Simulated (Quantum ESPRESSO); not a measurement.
# AlGaN2 (P1) in Quantum ESPRESSO: further runs

One crystal, AlGaN2, is run at these levels: PBE+rVV10, LDA; tasks: single point, relaxation of the atoms.

Everything below comes from runs of Quantum ESPRESSO 7.5. Logs are shortened: lines on timing, memory, paths and dates and some standing lists are left out, and cuts for length are marked.

## 1. Starting point

The typed cell holds 4 atoms: a = 3.145 Å, b = 3.145 Å, c = 5.097 Å, α = 90.00°, β = 90.00°, γ = 120.00°.

The cell comes from a database or a generator and needn't be the stable form of this composition.

## 2. Single point, PBE+rVV10

run.py

```python
import numpy as np
from ase.calculators.espresso import Espresso, EspressoProfile
from ase.io import read

atoms = read('AlGaN2.cif')

input_data = {
    'control': {'calculation': 'scf', 'prefix': 'pwscf', 'outdir': './tmp', 'tprnfor': True, 'tstress': True, 'disk_io': 'nowf'},
    'system': {'ecutwfc': 45.0, 'ecutrho': 360.0, 'nbnd': 24, 'input_dft': 'sla+pw+pbx+pbc+vv10', 'occupations': 'smearing', 'smearing': 'mv', 'degauss': 0.00734986},
    'electrons': {'conv_thr': 8e-10, 'electron_maxstep': 120, 'mixing_beta': 0.5},
}
pseudopotentials = {'Ga': 'ga_pbesol_v1.4.uspp.F.UPF', 'Al': 'al_pbesol_v1.uspp.F.UPF', 'N': 'n_pbesol_v1.2.uspp.F.UPF'}
profile = EspressoProfile(command='pw.x', pseudo_dir='pseudo')
dft = Espresso(profile=profile, input_data=input_data, pseudopotentials=pseudopotentials, kpts=(10, 10, 5), koffset=(0, 0, 0))
atoms.calc = dft

print(f'energy {atoms.get_potential_energy():.8f} eV')
print('forces (eV/A)')
print(np.round(atoms.get_forces(), 6))
print('stress (eV/A^3, Voigt)')
print(np.round(atoms.get_stress(), 8))
print(f'Fermi level {dft.get_fermi_level():.4f} eV')
```

AlGaN2.cif

```cif
data_AlGaN2
_cell_length_a 3.14528264
_cell_length_b 3.14528264
_cell_length_c 5.09689373
_cell_angle_alpha 90.00000000
_cell_angle_beta 90.00000000
_cell_angle_gamma 119.99999998
_space_group_name_H-M_alt 'P1'
_space_group_name_Hall 'P 1'
_space_group_IT_number 1
loop_
_space_group_symop_operation_xyz
'x,y,z'
loop_
_atom_site_label
_atom_site_type_symbol
_atom_site_symmetry_multiplicity
_atom_site_Wyckoff_symbol
_atom_site_fract_x
_atom_site_fract_y
_atom_site_fract_z
_atom_site_occupancy
Al1 Al 1 a 0.9729713000 0.9752773300 0.9840751400 1
Ga1 Ga 1 a 0.6396379700 0.3086106600 0.4819855800 1
N1 N 1 a 0.6396379700 0.3086106600 0.0966150100 1
N2 N 1 a 0.0810860900 0.0741680200 0.6737242800 1
```

Potentials or basis: GBRV 1.5 PBEsol.

Launch:

```console
> OMP_NUM_THREADS=1 python run.py
```

Standard output:

```text
energy -6292.60638279 eV
forces (eV/A)
[[-0.540541 -0.769056  5.981773]
 [ 1.995809  1.052379  0.594604]
 [ 0.232131  0.15588   1.976424]
 [-1.687399 -0.439203 -8.552801]]
stress (eV/A^3, Voigt)
[-0.03859292  0.00881799 -0.22752864  0.05177674  0.05770529 -0.02928556]
Fermi level 10.0656 eV
```

espresso.pwi:

```text
&CONTROL
   calculation      = 'scf'
   tstress          = .true.
   tprnfor          = .true.
   outdir           = './tmp'
   prefix           = 'pwscf'
   disk_io          = 'nowf'
   pseudo_dir       = 'pseudo'
/
&SYSTEM
   nbnd             = 24
   ecutwfc          = 45.0
   ecutrho          = 360.0
   occupations      = 'smearing'
   degauss          = 0.00734986
   smearing         = 'mv'
   input_dft        = 'sla+pw+pbx+pbc+vv10'
   ntyp             = 3
   nat              = 4
   ibrav            = 0
/
&ELECTRONS
   electron_maxstep = 120
   conv_thr         = 8e-10
   mixing_beta      = 0.5
/
&IONS
/
&CELL
/
&FCP
/
&RISM
/
ATOMIC_SPECIES
Al 26.9815385 al_pbesol_v1.uspp.F.UPF
Ga 69.723 ga_pbesol_v1.4.uspp.F.UPF
N 14.007 n_pbesol_v1.2.uspp.F.UPF

K_POINTS automatic
10 10 5  0 0 0

CELL_PARAMETERS angstrom
3.14528264000000 0.00000000000000 0.00000000000000
-1.57264131904918 2.72389466887114 0.00000000000000
0.00000000000000 0.00000000000000 5.09689373000000

ATOMIC_POSITIONS angstrom
Al 1.5265083124 2.6565527199 5.0157264109  
Ga 1.5265083275 0.8406229315 2.4566292807  
N 1.5265083275 0.8406229315 0.4924364387  
N 0.1383989784 0.2020258743 3.4339010585
```

espresso.pwo:

```text
This program is part of the open-source Quantum ESPRESSO suite
     for quantum simulation of materials; please cite
         "P. Giannozzi et al., J. Phys.:Condens. Matter 21 395502 (2009);
         "P. Giannozzi et al., J. Phys.:Condens. Matter 29 465901 (2017);
         "P. Giannozzi et al., J. Chem. Phys. 152 154105 (2020);
     in publications or presentations arising from this work. More details at

Warning: card &CELL ignored
Warning: card &FCP ignored
Warning: card &RISM ignored

     IMPORTANT: XC functional enforced from input :
     Exchange-correlation= SLA+PW+PBX+PBC+VV10
                           (   1   4   3   4  26   0   0)
     Any further DFT definition will be discarded
     Please, verify this is what you really want

     G-vector sticks info
     --------------------
     sticks:   dense  smooth     PW     G-vecs:    dense   smooth      PW
     Sum         871     433    127                33917    11981    1985

     Using Slab Decomposition

     bravais-lattice index     =            0
     lattice parameter (alat)  =       5.9437  a.u.
     unit-cell volume          =     294.6810 (a.u.)^3
     number of atoms/cell      =            4
     number of atomic types    =            3
     number of electrons       =        32.00
     number of Kohn-Sham states=           24
     kinetic-energy cutoff     =      45.0000  Ry
     charge density cutoff     =     360.0000  Ry
     scf convergence threshold =      8.0E-10
     mixing beta               =       0.5000
     number of iterations used =            8  plain     mixing
     Exchange-correlation= SLA+PW+PBX+PBC+VV10
                           (   1   4   3   4  26   0   0)

     celldm(1)=   5.943723  celldm(2)=   0.000000  celldm(3)=   0.000000
     celldm(4)=   0.000000  celldm(5)=   0.000000  celldm(6)=   0.000000

     crystal axes: (cart. coord. in units of alat)
               a(1) = (   1.000000   0.000000   0.000000 )
               a(2) = (  -0.500000   0.866025   0.000000 )
               a(3) = (   0.000000   0.000000   1.620488 )

     reciprocal axes: (cart. coord. in units 2 pi/alat)
               b(1) = (  1.000000  0.577350 -0.000000 )
               b(2) = (  0.000000  1.154701  0.000000 )
               b(3) = (  0.000000 -0.000000  0.617098 )

[... 38 lines left out ...]
     Ga               19.00    69.72300     Ga( 1.00)
     N                 5.00    14.00700     N ( 1.00)

     No symmetry found

   Cartesian axes

     site n.     atom                  positions (alat units)
         1        Al     tau(   1) = (   0.4853326   0.8446149   1.5946823  )
         2        Ga     tau(   2) = (   0.4853326   0.2672647   0.7810520  )
         3        N      tau(   3) = (   0.4853326   0.2672647   0.1565635  )
         4        N      tau(   4) = (   0.0440021   0.0642314   1.0917623  )

     number of k points=   252  Marzari-Vanderbilt smearing, width (Ry)=  0.0073

     Number of k-points >= 100: set verbosity='high' to print them.

     Dense  grid:    33917 G-vectors     FFT dimensions: (  36,  36,  60)

     Smooth grid:    11981 G-vectors     FFT dimensions: (  25,  25,  45)

     Initial potential from superposition of free atoms

     starting charge      30.9976, renormalised to      32.0000

Carrying out rVV10 run using the following parameters:
Nqs =      20    Nr_points =    1024   r_max =   100.000
b_value =  6.30000    beta =  0.00901
     q_mesh =  0.00010000  0.00030000  0.00058939  0.00100810
               0.00161396  0.00249058  0.00375900  0.00559430
               0.00824984  0.01209221  0.01765183  0.02569619
               0.03733578  0.05417739  0.07854596  0.11380545
               0.16482331  0.23864234  0.34545298  0.50000000

Gradients computed in Reciprocal space

     Starting wfcs are   24 randomized atomic wfcs

     Self-consistent Calculation

     iteration #  1     ecut=    45.00 Ry     beta= 0.50
     Davidson diagonalization with overlap
     ethr =  1.00E-02,  avg # of iterations =  4.9

     total energy              =    -460.81316355 Ry
     estimated scf accuracy    <       3.87427514 Ry
[... 64 lines left out ...]
     iteration # 11     ecut=    45.00 Ry     beta= 0.50
     Davidson diagonalization with overlap
     ethr =  1.03E-11,  avg # of iterations =  4.3

     End of self-consistent calculation

     Number of k-points >= 100: set verbosity='high' to print the bands.

     the Fermi energy is    10.0656 ev

!    total energy              =    -462.49807903 Ry
     estimated scf accuracy    <          6.3E-10 Ry
     smearing contrib. (-TS)   =       0.00000000 Ry
     internal energy E=F+TS    =    -462.49807903 Ry

     The total energy is F=E-TS. E is the sum of the following terms:
     one-electron contribution =    -401.81199192 Ry
     hartree contribution      =     217.73319219 Ry
     xc contribution           =     -63.84242769 Ry
     ewald contribution        =    -214.57685161 Ry

     convergence has been achieved in  11 iterations

     Forces acting on atoms (cartesian axes, Ry/au):

     atom    1 type  1   force =    -0.02102369   -0.02991153    0.23265396
     atom    2 type  2   force =     0.07762461    0.04093104    0.02312641
     atom    3 type  3   force =     0.00902846    0.00606278    0.07687066
     atom    4 type  3   force =    -0.06562939   -0.01708229   -0.33265103

     Total force =     0.430097     Total SCF correction =     0.000173

     Computing stress (Cartesian axis) and pressure

          total   stress  (Ry/bohr**3)                   (kbar)     P=      137.42
   0.00042033   0.00031896  -0.00062849           61.83       46.92      -92.45
   0.00031896  -0.00009604  -0.00056392           46.92      -14.13      -82.96
  -0.00062849  -0.00056392   0.00247810          -92.45      -82.96      364.54

=------------------------------------------------------------------------------=
   JOB DONE.
=------------------------------------------------------------------------------=
```

It took 74 s on 1 thread of Intel Xeon 6975P-C (Granite Rapids), shared host; peak memory 0.31 GiB.

What came out:

- Free energy: -6292.6069 eV
- Pressure: 13.7 GPa
- Largest force: 8.729 eV/Å
- Band gap on the k mesh: 2.07 eV, direct

Forces on the atoms (eV/Å):
```
Al  -0.541 -0.769  5.982
Ga   1.996  1.052  0.595
N    0.232  0.156  1.976
N   -1.687 -0.439 -8.553
```

Caveat: the potentials were made for another functional, which shifts forces and pressure; rVV10's parameter b was fitted to another functional; this smearing can shift energies of a crystal with a gap.

[end of part 1 of 2]
